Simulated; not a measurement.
# TiSO5: gradients before and after relaxing the atoms

Start: a refined structure from the COD.

Space group Pnma (No. 62); a = 10.9530, b = 5.1520, c = 6.4260 Å.

| site | Wyckoff | site symmetry | x | y | z |
| --- | --- | --- | --- | --- | --- |
| Ti | 4c | .m. | 0.5593 | 0.2500 | 0.6636 |
| S | 4c | .m. | 0.8435 | 0.2500 | 0.4778 |
| O9 | 8d | 1 | 0.8662 | 0.4920 | 0.3621 |
| O17 | 4c | .m. | 0.7097 | 0.2500 | 0.5240 |
| O21 | 4c | .m. | 0.9108 | 0.2500 | 0.6709 |
| O25 | 4a | -1 | 0.0000 | 0.0000 | 0.0000 |

One atom of each set is listed.

Method: Kohn–Sham DFT, PBE, plane waves and PAW, scalar-relativistic, 420 eV cutoff, Γ-centred 2×5×4 k-points, Fermi–Dirac smearing 0.02 eV.

The largest force at the start is 2.3 eV/Å. Relaxing the ions at fixed cell moves them by 0.260 Å at most (atom 22, O) and 0.150 Å rms. End positions:

Ti (0.5547, 0.2500, 0.6620)
S (0.8416, 0.2500, 0.4821)
O9 (0.8797, 0.4873, 0.3728)
O17 (0.7073, 0.2500, 0.4970)
O21 (0.8920, 0.2500, 0.6957)
O25 (0.0000, 0.0000, 0.0000)

```tsv
site	moved (Å)	first shell before	first shell after	V_zz before (10²¹ V/m²)	η before
Ti	0.052	6 O at 1.78–2.01 Å	6 O at 1.76–2.05 Å	2.84	0.09
S	0.034	4 O at 1.44–1.50 Å	4 O at 1.47–1.48 Å	1.04	0.12
O9	0.164	1 S at 1.47 Å, 1 Ti at 2.01 Å, angle 161°	1 S at 1.47 Å, 1 Ti at 2.05 Å, angle 165°	14.14	0.04
O17	0.176	1 S at 1.50 Å, 1 Ti at 1.88 Å, angle 163°	1 S at 1.47 Å, 1 Ti at 1.98 Å, angle 151°	14.51	0.09
O21	0.260	1 S at 1.44 Å, 1 Ti at 1.94 Å, angle 154°	1 S at 1.48 Å, 1 Ti at 2.00 Å, angle 139°	12.93	0.16
O25	0.000	2 Ti at 1.78 Å, angle 180°	2 Ti at 1.76 Å, angle 180°	-1.73	0.72
```

Q: How do the gradients change?

A: 

```csv
site,V_zz after,η after,change of V_zz
Ti,5.50,0.24,+2.66
S,-0.16,0.60,-1.20
O9,14.01,0.08,-0.13
O17,13.95,0.12,-0.56
O21,13.64,0.20,+0.71
O25,-1.73,0.60,0.00
```

The largest change of V_zz is on Ti, from 2.84 to 5.50. In per cent, |V_zz| changes by +94 on Ti, -4 to +5 on O (all sites that start above 0.5, bar those whose gradient vanishes or changes sign or whose main axis turns by over 40°). Where |V_zz| stays above 0.1, η moves most on S, from 0.12 to 0.60. V_zz changes sign on S (axis turned by 39°).

Before: At this cell the PBE pressure is 12 GPa, so with PBE the cell would grow if it were relaxed. The entry's cell may itself be off.
After: At this cell the PBE pressure is 9 GPa, so with PBE the cell would grow if it were relaxed.

Cost: of two timed runs behind this (inputs of 28 atoms), the shorter needed 45 s of wall time and the longer 3.4 min, on one thread of Intel Xeon 6975P-C (Granite Rapids). Launch command: `dft run input.yaml --threads 1 --pin off --max-ram 3072MiB --backend cpu --events-out ev --progress --plain --runs-dir out`. The hosts were shared, and the program was a development build.
